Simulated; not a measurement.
The cell is a 14-atom cell of Mg2PbO4 (Pbam) from a materials database; cell and atoms were relaxed with r2SCAN. It is orthorhombic, Pbam (No. 55); conventional cell a = 5.214 Å, b = 10.158 Å, c = 3.163 Å, 11.97 Å³ an atom. Mg is surrounded by 6 O at 2.00–2.32 Å; Pb is surrounded by 6 O at 2.17 Å; O is surrounded by 4 Mg at 2.09–2.32 Å and 1 Pb at 2.17 Å; O is surrounded by 2 Mg at 2.00–2.15 Å and 2 Pb at 2.17 Å.

```cif
data_structure
_symmetry_space_group_name_H-M 'Pbam'
_symmetry_Int_Tables_number 55
_cell_length_a 5.2135
_cell_length_b 10.1580
_cell_length_c 3.1632
_cell_angle_alpha 90.000
_cell_angle_beta 90.000
_cell_angle_gamma 90.000
_cell_volume 167.52
loop_
_atom_site_label
_atom_site_type_symbol
_atom_site_symmetry_multiplicity
_atom_site_Wyckoff_symbol
_atom_site_fract_x
_atom_site_fract_y
_atom_site_fract_z
_atom_site_occupancy
Mg1 Mg 4 g 0.02064 0.28470 0.00000 1
Pb1 Pb 2 b 0.00000 0.00000 0.50000 1
O1 O 4 h 0.22843 0.82187 0.50000 1
O2 O 4 g 0.21312 0.09759 0.00000 1
```

The questions ask for values computed with an electronic-structure code on this geometry. The values are computed, non-magnetic, and not measurements.

Given (6×4×8 mesh): PBE gives an indirect gap of 1.37 eV, from Z to Γ; the least direct gap is 1.63 eV at Γ.

**Question.** Estimate the gap with PBE+SOC on 6×4×8.

**Answer.** With PBE+SOC the valence top lies at Z and the conduction bottom at Γ, 1.39 eV higher; the smallest vertical gap, at Γ, is 1.65 eV. The gap differs by +0.01 eV from PBE's.

**Question.** How does the gap change from PBE to r2SCAN (6×4×8)?

**Answer.** The r2SCAN gap is indirect, 1.77 eV (Z to Γ), below the direct gap of 2.08 eV at Γ. The gap differs by +0.40 eV from PBE's.

**Question.** Relaxed again with PBEsol, is the cell stable at the zone centre, and where do its optical modes lie?

**Answer.** All optical modes at Γ are real, from 43 to 617 cm⁻¹ without the longitudinal term; this says nothing of other wave vectors. With the long-range field the highest mode reaches 656 cm⁻¹. By the program's warning the force constants, and with them frequencies and ε⁰, aren't converged on this mesh.

**Question.** What do these levels agree on?

**Answer.** For gaps to 0.1 eV, spin-orbit coupling (up to 0.018 eV on PBE's least or direct gap) can be left out. All these functionals give a gap of the same kind, indirect.

Only the levels marked +SOC include spin-orbit coupling.

For a response run the program warns that the ground state's bands aren't all converged, so ε∞ carries an extra error.

Run but not listed, since they were read on a mesh alone, on too coarse a mesh, or into states of the vacuum: HSE06, PBE0.

Cost: 7 timed runs behind this took 6.3 to 41 s of wall time each (median 16 s), on one NVIDIA H100 GPU, with 2 threads of AMD EPYC 7R13 (Zen 3). For example: r2SCAN single point (14 atoms), 6.3 s; PBEsol relaxation (14 atoms), 9.1 s; PBE band structure (14 atoms), 11 s; r2SCAN relaxation (14 atoms), 16 s; PBE relaxation (14 atoms), 19 s; PBEsol phonon run, 41 s. This isn't a like-for-like benchmark. The hosts were shared, so the times are rough. The program was a development build.
